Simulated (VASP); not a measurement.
# ZnSnO3 (R-3) in VASP: further runs

Runs on ZnSnO3. Level: PBEsol. Tasks: single point.

Everything below comes from runs of VASP 6.6.1. Logs are shortened: lines on timing, memory, paths and dates and some standing lists are left out, and cuts for length are marked.

## 1. The structure

It takes space group R-3 (No. 148, trigonal). Conventional cell: a = 5.379 Å, b = 5.379 Å, c = 14.295 Å, α = 90.00°, β = 90.00°, γ = 120.00°. Around Zn (site symmetry 3) lie 6 O at 2.06 to 2.34 Å. Sn (site symmetry 3) is surrounded by 6 O at 2.07 to 2.15 Å. Around O (site symmetry 1) lie 2 Zn at 2.06 to 2.34 Å and 2 Sn at 2.07 to 2.15 Å.

The cell comes from a database or a generator and needn't be the stable form of this composition.

## 2. Single point, PBEsol

The input, INCAR:

```
ALGO = Fast
EDIFF = 1E-7
ENCUT = 520
GGA = PS
ISIF = 2
ISMEAR = 0
LASPH = T
LCHARG = T
LELF = T
LREAL = F
LVHAR = T
LWAVE = F
NBANDS = 55
NELM = 100
PREC = Accurate
SIGMA = 0.1
```

The input, KPOINTS:

```
k-points
0
Gamma
  6 6 6
```

The input, POSCAR:

```
ZnSnO3
1.0
    2.6895127875      1.5527909318      4.7649044127
   -2.6895127875      1.5527909318      4.7649044127
    0.0000000000     -3.1055818637      4.7649044127
Zn Sn O
2 2 6
Direct
    0.3654620000      0.3654620000      0.3654620000
    0.6345380000      0.6345380000      0.6345380000
    0.1499620000      0.1499620000      0.1499620000
    0.8500380000      0.8500380000      0.8500380000
    0.0499870000      0.4457620000      0.7598460000
    0.7598460000      0.0499870000      0.4457620000
    0.4457620000      0.7598460000      0.0499870000
    0.9500130000      0.5542380000      0.2401540000
    0.5542380000      0.2401540000      0.9500130000
    0.2401540000      0.9500130000      0.5542380000
```

Potentials or basis: VASP PAW PBE potentials, release 64 (Zn, Sn_d, O).

Command:

```console
> cat potpaw_PBE.64/Zn/POTCAR potpaw_PBE.64/Sn_d/POTCAR potpaw_PBE.64/O/POTCAR > POTCAR
> mpirun -np 1 vasp_std > vasp.out
```

OUTCAR:

```text
EDIFF = 1E-7
   ENCUT = 520
   GGA = PS
   ISIF = 2
   ISMEAR = 0
   LASPH = T
   LREAL = F
   NELM = 100
   PREC = Accurate

 ion  position               nearest neighbor table
   1  0.365  0.365  0.365-   7 2.06   5 2.06   6 2.06  10 2.34   9 2.34   8 2.34   3 3.08
   2  0.635  0.635  0.635-   9 2.06   8 2.06  10 2.06   6 2.34   7 2.34   5 2.34   4 3.08
   3  0.150  0.150  0.150-   6 2.07   5 2.07   7 2.07   9 2.15  10 2.15   8 2.15   1 3.08   4 3.14
                             4 3.14   4 3.14
   4  0.850  0.850  0.850-  10 2.07   8 2.07   9 2.07   7 2.15   6 2.15   5 2.15   2 3.08   3 3.14
                             3 3.14   3 3.14
   5  0.050  0.446  0.760-   1 2.06   3 2.07   4 2.15   2 2.34
   6  0.760  0.050  0.446-   1 2.06   3 2.07   4 2.15   2 2.34
   7  0.446  0.760  0.050-   1 2.06   3 2.07   4 2.15   2 2.34
   8  0.950  0.554  0.240-   2 2.06   4 2.07   3 2.15   1 2.34
   9  0.554  0.240  0.950-   2 2.06   4 2.07   3 2.15   1 2.34
  10  0.240  0.950  0.554-   2 2.06   4 2.07   3 2.15   1 2.34

  LATTYP: Found a trigonal (rhomboedric) cell.
 ALAT       =     5.6876139790
 COS(alpha) =     0.5527843461

  Lattice vectors:

 A1 = (   2.6895127875,   1.5527909318,   4.7649044127)
 A2 = (  -2.6895127875,   1.5527909318,   4.7649044127)
 A3 = (   0.0000000000,  -3.1055818637,   4.7649044127)

Analysis of symmetry for initial positions (statically):
=====================================================================
 Subroutine PRICEL returns:
 Original cell was already a primitive cell.

 Routine SETGRP: Setting up the symmetry group for a
 trigonal (rhombohedral) supercell.

 Subroutine GETGRP returns: Found  6 space group operations
 (whereof  6 operations were pure point group operations)
 out of a pool of 12 trial point group operations.

The static configuration has the point symmetry S_6 .

Analysis of symmetry for dynamics (positions and initial velocities):
=====================================================================
 Subroutine PRICEL returns:
 Original cell was already a primitive cell.

 Routine SETGRP: Setting up the symmetry group for a
 trigonal (rhombohedral) supercell.

 Subroutine GETGRP returns: Found  6 space group operations
 (whereof  6 operations were pure point group operations)
 out of a pool of 12 trial point group operations.

The dynamic configuration has the point symmetry S_6 .

 Subroutine INISYM returns: Found  6 space group operations
 (whereof  6 operations are pure point group operations),
 and found     1 'primitive' translations

----------------------------------------------------------------------------------------

                                     Primitive cell

  volume of cell :     119.3966

  direct lattice vectors                    reciprocal lattice vectors
     2.689512788  1.552790932  4.764904413     0.185907277  0.107333617  0.069955933
    -2.689512788  1.552790932  4.764904413    -0.185907277  0.107333617  0.069955933
     0.000000000 -3.105581864  4.764904413     0.000000000 -0.214667233  0.069955933

  length of vectors
     5.687613979  5.687613979  5.687613979     0.225778329  0.225778329  0.225778329

  position of ions in fractional coordinates (direct lattice)
     0.365462000  0.365462000  0.365462000
     0.634538000  0.634538000  0.634538000
     0.149962000  0.149962000  0.149962000
     0.850038000  0.850038000  0.850038000
     0.049987000  0.445762000  0.759846000
     0.759846000  0.049987000  0.445762000
     0.445762000  0.759846000  0.049987000
     0.950013000  0.554238000  0.240154000
     0.554238000  0.240154000  0.950013000
     0.240154000  0.950013000  0.554238000

  ion indices of the primitive-cell ions
   primitive index   ion index
                 1           1
                 2           2
                 3           3
                 4           4
                 5           5
                 6           6
                 7           7
                 8           8
                 9           9
                10          10

----------------------------------------------------------------------------------------

 KPOINTS: k-points

Automatic generation of k-mesh.
 Grid dimensions read from file:
 generate k-points for:    6    6    6

 Generating k-lattice:

  Cartesian coordinates                     Fractional coordinates (reciprocal lattice)
     0.030984546  0.017888936  0.011659322     0.166666667 -0.000000000  0.000000000
    -0.030984546  0.017888936  0.011659322    -0.000000000  0.166666667  0.000000000
     0.000000000 -0.035777872  0.011659322     0.000000000  0.000000000  0.166666667

  Length of vectors
     0.037629721  0.037629721  0.037629721

  Shift w.r.t. Gamma in fractional coordinates (k-lattice)
     0.000000000  0.000000000  0.000000000

 Subroutine IBZKPT returns following result:
 ===========================================

 Found     40 irreducible k-points:

 Following reciprocal coordinates:
[... 35 lines left out ...]
   ISIF   =      2    stress and relaxation
   ISYM   =      2    0-nonsym 1-usesym 2-fastsym
   POTIM  = 0.5000    time-step for ionic-motion
   TEBEG  =    0.0;   TEEND  =   0.0 temperature during run
   PSTRESS=    0.0 pullay stress
   NELECT =      88.0000    total number of electrons
   NUPDOWN=      -1.0000    fix difference up-down
   EMIN   =  10.00;   EMAX   =-10.00  energy-range for DOS
   EFERMI =   0.00;   METHOD = LEGACY
   ISMEAR =     0;   SIGMA  =   0.10  broadening in eV -4-tet -1-fermi 0-gaus
   EFERMI_NEDOS =   21; number of points for ismear=-14 and -15
   IALGO  =     68    algorithm
   IMIX   =      4    mixing-type and parameters
     AMIX     =   0.40;   BMIX     =  1.00
     AMIX_MAG =   1.60;   BMIX_MAG =  1.00
  volume/ion in A,a.u.               =      11.94        80.57
  Fermi-wavevector in a.u.,A,eV,Ry     =   1.478785  2.794498 29.753290  2.186805
  Thomas-Fermi vector in A             =   2.593023
   LORBIT       =      0    0 simple, 1 ext, 2 COOP (PROOUT), +10 PAW based schemes
   GGA     = PS    functional components
   LHFCALC =     F    Hartree Fock is set to
   AEXX    =    0.0000 exact exchange contribution
   IVDW    =     0    specifies the selected vdW correction
   LEPSILON=     F    determine dielectric tensor
   LRPA    =     F    only Hartree local field effects (RPA)
 non-spin polarized calculation
 RMM-DIIS sequential band-by-band and
 Gauss-broadening in eV      SIGMA  =   0.10
  energy-cutoff  :      520.00
  volume of cell :      119.40
 maximum number of plane-waves:      3242
   NGX = 21   NGY = 21   NGZ = 21

 number of electron      88.0000009 magnetization

 Free energy of the ion-electron system (eV)
  ---------------------------------------------------
  ext. energy  EPLUGINS =         0.00000000
  ---------------------------------------------------
  free energy    TOTEN  =       -58.52176451 eV

  energy without entropy =      -58.52176451  energy(sigma->0) =      -58.52176451

 E-fermi :   4.1134     XC(G=0): -11.4728

 val. band max:        3.6231653458   @ k =  -0.3333  -0.0000  -0.1667
 cond. band min:       4.8280383522   @ k =   0.0000   0.0000   0.0000
 fundamental gap:      1.2048730064
 Fermi energy:         4.1134203994

 k-point     1 :       0.0000    0.0000    0.0000
  band No.  band energies     occupation
      1     -16.6001      2.00000
      2     -16.6001      2.00000
      3     -16.3594      2.00000
      4     -16.3594      2.00000
      5     -16.0845      2.00000
      6     -16.0097      2.00000
[... 47 lines left out ...]
     54      13.2908      0.00000
     55      14.2228      0.00000

 k-point     2 :       0.1667    0.0000   -0.0000
  band No.  band energies     occupation
      1     -16.6444      2.00000
      2     -16.6154      2.00000
      3     -16.3413      2.00000
      4     -16.3091      2.00000
      5     -16.0836      2.00000
      6     -16.0261      2.00000
[... 47 lines left out ...]
     54      13.9673      0.00000
     55      14.1079      0.00000
[... 1216 lines left out ...]
     54      14.0081      0.00000
     55      14.5113      0.00000

 k-point    24 :       0.5000    0.3333    0.1667
  band No.  band energies     occupation
      1     -16.7034      2.00000
      2     -16.6086      2.00000
      3     -16.3630      2.00000
      4     -16.2224      2.00000
      5     -16.0814      2.00000
      6     -16.0499      2.00000
[... 47 lines left out ...]
     54      14.2451      0.00000
     55      14.5649      0.00000

 [... further k-points ...]
[... 5 lines left out ...]
  --------------------------------------------------------------------------------------
  -------------------------------------------------------------------------------------
  Total       -4.8476138     -4.8476138     -4.3347934      0.0000001      0.0000000      0.0000000
  in kB      -65.0498880    -65.0498880    -58.1683766      0.0000012      0.0000000      0.0000000
  external PRESSURE =     -62.7560509 kB  Pullay stress =       0.0000000 kB

 VOLUME and BASIS-vectors are now :
 -----------------------------------------------------------------------------
  energy-cutoff  :      520.00
  volume of cell :      119.40
      direct lattice vectors                 reciprocal lattice vectors
     2.689512788  1.552790932  4.764904413     0.185907277  0.107333617  0.069955933
    -2.689512788  1.552790932  4.764904413    -0.185907277  0.107333617  0.069955933
     0.000000000 -3.105581864  4.764904413     0.000000000 -0.214667233  0.069955933

 POSITION                                       TOTAL-FORCE (eV/Angst)
 -----------------------------------------------------------------------------------
      0.00000     -0.00000      5.22417        -0.000000     -0.000000      0.018729
      0.00000     -0.00000      9.07054        -0.000000      0.000000     -0.018729
      0.00000     -0.00000      2.14366        -0.000000     -0.000000      0.070947
      0.00000     -0.00000     12.15105        -0.000000      0.000000     -0.070947
     -1.06444     -1.58997      5.98279        -0.017009      0.012779      0.042050
      1.90917     -0.12685      5.98279        -0.002562     -0.021120      0.042050
     -0.84473      1.71682      5.98279         0.019571      0.008341      0.042050
      1.06444      1.58997      8.31192         0.017009     -0.012779     -0.042050
      0.84473     -1.71682      8.31192        -0.019571     -0.008341     -0.042050
     -1.90917      0.12685      8.31192         0.002562      0.021120     -0.042050
 -----------------------------------------------------------------------------------
    total drift:                               -0.000000      0.000000      0.000000

  FREE ENERGIE OF THE ION-ELECTRON SYSTEM (eV)
  ---------------------------------------------------
  free  energy   TOTEN  =       -58.5217645074 eV

  energy  without entropy=      -58.5217645074  energy(sigma->0) =      -58.52176451
```

It took 4.8 min on 1 thread of AMD EPYC 9R45 (Zen 5), shared host; peak memory 0.36 GiB.

Results:

```yaml
Free_energy: -58.5218 eV
Pressure: -6.3 GPa
Largest_force: 0.071 eV/Å
Band_gap_on_the_k_mesh: 1.20 eV, indirect (least direct gap 1.27 eV)
```

Forces in eV/Å, atoms in the order of the input:
```
Zn   0.000  0.000  0.019
Zn   0.000  0.000 -0.019
Sn   0.000  0.000  0.071
Sn   0.000  0.000 -0.071
O   -0.017  0.013  0.042
O   -0.003 -0.021  0.042
O    0.020  0.008  0.042
O    0.017 -0.013 -0.042
O   -0.020 -0.008 -0.042
O    0.003  0.021 -0.042
```

Levels at points of the mesh, in eV from the valence-band top:
```tsv
k point	band 40	band 41	band 42	band 43	band 44	band 45	band 46	band 47	band 48	band 49
(0.00, 0.00, 0.00)	-0.43	-0.37	-0.37	-0.07	-0.07	1.20	5.22	5.93	7.35	8.69
(0.50, 0.00, 0.00)	-0.86	-0.78	-0.77	-0.22	-0.05	4.47	4.73	5.77	5.87	8.24
(0.50, 0.50, 0.00)	-0.99	-0.70	-0.39	-0.16	-0.12	4.71	5.04	6.58	6.70	7.19
(0.50, 0.50, 0.50)	-1.04	-0.39	-0.39	-0.21	-0.21	3.84	4.61	6.14	7.48	8.12
```

Caveat: the PAW data sets were made with another functional, which shifts forces and pressure a little; spin-orbit coupling is left out, which moves the levels of the heavy elements.

## 3. Single point, PBEsol (O vacancy, atom 10 moved a little way towards it, host rigid)

The input, INCAR:

```
ALGO     = Fast           # electronic algorithm
EDIFF    = 1E-6           # SCF threshold, eV
ENCUT    = 520            # plane-wave cutoff, eV
GGA      = PS             # functional
ISIF     = 2              # what is computed and relaxed
ISMEAR   = 0              # smearing method
LASPH    = True           # aspherical terms in the spheres
LCHARG   = False          # write CHGCAR
LREAL    = Auto         
LWAVE    = False          # write WAVECAR
NBANDS   = 100            # bands
NELECT   = 168.0        
NELM     = 100            # most SCF steps
PREC     = Accurate       # precision mode
SIGMA    = 0.05           # smearing width, eV
```

The input, KPOINTS:

```
k-points
0
Gamma
  4 4 4
```

The input, POSCAR:

```
Zn4Sn4O11
1.0
    5.3075597988      0.0000000000      0.0000000000
    0.0000000000      3.0643210786     -4.6754909472
    0.0000000000      6.1286421571      4.6754909472
Zn Sn O
4 4 11
Direct
    0.0000000000      0.2699751314      0.3650124343
    0.5000000000      0.7699751314      0.8650124343
    0.0000000000      0.7300248686      0.6349875657
    0.5000000000      0.2300248686      0.1349875657
    0.0000000000      0.7016843172      0.1491578414
    0.5000000000      0.2016843172      0.6491578414
    0.0000000000      0.2983156828      0.8508421586
    0.5000000000      0.7983156828      0.3508421586
    0.8016142603      0.9943941816      0.2479977369
    0.1553274758      0.4601125642      0.7137161195
    0.3539980421      0.1500064840      0.4036100394
    0.8539980421      0.6500064840      0.9036100394
    0.3443876975      0.8483922237      0.1019957791
    0.1983857397      0.0056058184      0.7520022631
    0.6983857397      0.5056058184      0.2520022631
    0.1556123025      0.6516077763      0.3980042209
    0.6556123025      0.1516077763      0.8980042209
    0.6460019579      0.8499935160      0.5963899606
    0.1460019579      0.3499935160      0.0963899606
```

Potentials or basis: VASP PAW PBE potentials, release 64 (Zn, Sn_d, O).

Command:

```console
> cat potpaw_PBE.64/Zn/POTCAR potpaw_PBE.64/Sn_d/POTCAR potpaw_PBE.64/O/POTCAR > POTCAR
> mpirun -np 1 vasp_std > vasp.out
```

It took 14 min on 1 thread of AMD EPYC 9R45 (Zen 5), shared host; peak memory 0.6 GiB.

Results (log left out):

```
Free energy            : -115.5878 eV
Largest force          : 14.450 eV/Å
Band gap on the k mesh : none (metal or under the smearing width)
```

Forces on the atoms (eV/Å):
```
Zn   0.513 -1.117 -1.115
Zn   0.184  0.872 -0.258
Zn  -0.304  0.619 -1.886
Zn  -0.231  0.349  0.129
Sn   0.228  0.090  0.153
Sn  -2.658 -0.626  1.166
Sn  -5.823  4.185 12.545
Sn  -0.183 -0.863  0.043
O   -0.104  0.666 -0.291
O    8.851 -3.949 -9.718
O    0.098  0.688 -0.114
O   -1.701  0.113 -0.390
O    0.216 -0.283 -0.283
O    0.606 -0.355  0.260
O    0.215  0.196  0.710
O   -0.294 -0.091  0.202
O   -0.052 -0.675 -1.388
O    0.322  0.425  0.382
O    0.119 -0.245 -0.144
```

Levels at points of the mesh, in eV from the Fermi level:
| k point | band 81 | band 82 | band 83 | band 84 | band 85 | band 86 | band 87 | band 88 |
| --- | --- | --- | --- | --- | --- | --- | --- | --- |
| (0.00, 0.00, 0.00) | -0.53 | -0.38 | -0.18 | -0.16 | -0.07 | 2.79 | 3.86 | 4.69 |
| (0.50, 0.00, 0.00) | -0.55 | -0.44 | -0.11 | -0.07 | 0.69 | 3.06 | 4.45 | 4.59 |
| (0.00, 0.50, 0.00) | -0.58 | -0.44 | -0.23 | -0.07 | 0.73 | 3.29 | 3.94 | 4.56 |
| (0.50, 0.50, 0.00) | -0.49 | -0.27 | -0.17 | -0.12 | 0.91 | 3.51 | 4.31 | 4.78 |
| (0.00, 0.00, 0.50) | -0.53 | -0.42 | -0.35 | -0.04 | 0.44 | 2.57 | 3.83 | 4.66 |
| (0.50, 0.00, 0.50) | -0.60 | -0.39 | -0.18 | -0.10 | 0.66 | 3.30 | 4.25 | 4.70 |
| (0.00, 0.50, 0.50) | -0.43 | -0.41 | -0.21 | -0.09 | 0.68 | 3.66 | 3.84 | 4.33 |
| (0.50, 0.50, 0.50) | -0.51 | -0.40 | -0.21 | -0.15 | 0.92 | 3.44 | 4.58 | 4.74 |

Caveat: the cell carries a net charge on a neutralising background, which shifts energy and pressure; the cell is charged against a uniform background, so pressure and absolute levels hang on convention; the PAW data sets were made with another functional, which shifts forces and pressure a little.

## 4. Single point, PBEsol

This run uses another cell than the first one, of 11.41 Å³/atom, 0.955 times its volume.

The input, INCAR:

```
SYSTEM = ZnSnO3
ALGO = Fast
EDIFF = 1E-6
ENCUT = 520
GGA = PS
ISIF = 2
ISMEAR = 0
LASPH = .True.
LCHARG = .False.
LREAL = .False.
LWAVE = .False.
NBANDS = 55
NELM = 100
PREC = Accurate
SIGMA = 0.02
```

The input, KPOINTS:

```
k-points
0
Gamma
  6 6 6
  0 0 0
```

The input, POSCAR:

```
ZnSnO3
1.0
    2.6537798994      1.5321605393      4.6754909472
   -2.6537798994      1.5321605393      4.6754909472
    0.0000000000     -3.0643210786      4.6754909472
Zn Sn O
2 2 6
Direct
    0.3650124343      0.3650124343      0.3650124343
    0.6349875657      0.6349875657      0.6349875657
    0.1491578414      0.1491578414      0.1491578414
    0.8508421586      0.8508421586      0.8508421586
    0.0496119972      0.4463834766      0.7576080815
    0.7576080815      0.0496119972      0.4463834766
    0.4463834766      0.7576080815      0.0496119972
    0.9503880028      0.5536165234      0.2423919185
    0.5536165234      0.2423919185      0.9503880028
    0.2423919185      0.9503880028      0.5536165234
```

Command:

```console
> cat potpaw_PBE.64/Zn/POTCAR potpaw_PBE.64/Sn_d/POTCAR potpaw_PBE.64/O/POTCAR > POTCAR
> mpirun -np 1 vasp_std > vasp.out
```

It took 4 min on 1 thread of AMD EPYC 9R45 (Zen 5), shared host; peak memory 0.35 GiB.

Results (log left out):

```
Free energy            : -58.6099 eV
Pressure               : 0.8 GPa
Largest force          : 0.023 eV/Å
Band gap on the k mesh : 1.44 eV, indirect (least direct gap 1.49 eV)
```

Forces in eV/Å, atoms in the order of the input:
```
Zn   0.000  0.000 -0.016
Zn   0.000  0.000  0.016
Sn   0.000  0.000 -0.014
Sn   0.000  0.000  0.014
O   -0.009  0.003 -0.020
O    0.002 -0.010 -0.020
O    0.007  0.007 -0.020
O    0.009 -0.003  0.020
O   -0.007 -0.007  0.020
O   -0.002  0.010  0.020
```

Stress tensor (GPa, compression positive):
```
0.90 0.00 0.00
0.00 0.90 0.00
0.00 0.00 0.65
```

Levels at points of the mesh, in eV from the valence-band top:
```tsv
k point	band 41	band 42	band 43	band 44	band 45	band 46	band 47	band 48
(0.00, 0.00, 0.00)	-0.41	-0.41	-0.05	-0.05	1.44	5.34	6.22	7.63
(0.50, 0.00, 0.00)	-0.82	-0.81	-0.25	-0.06	4.69	4.96	6.08	6.15
(0.50, 0.50, 0.00)	-0.74	-0.38	-0.16	-0.14	4.97	5.27	6.99	7.01
(0.50, 0.50, 0.50)	-0.44	-0.44	-0.22	-0.22	4.08	4.84	6.41	7.92
```

Caveat: the PAW data sets were made with another functional, which shifts forces and pressure a little; spin-orbit coupling is left out, which moves the levels of the heavy elements.
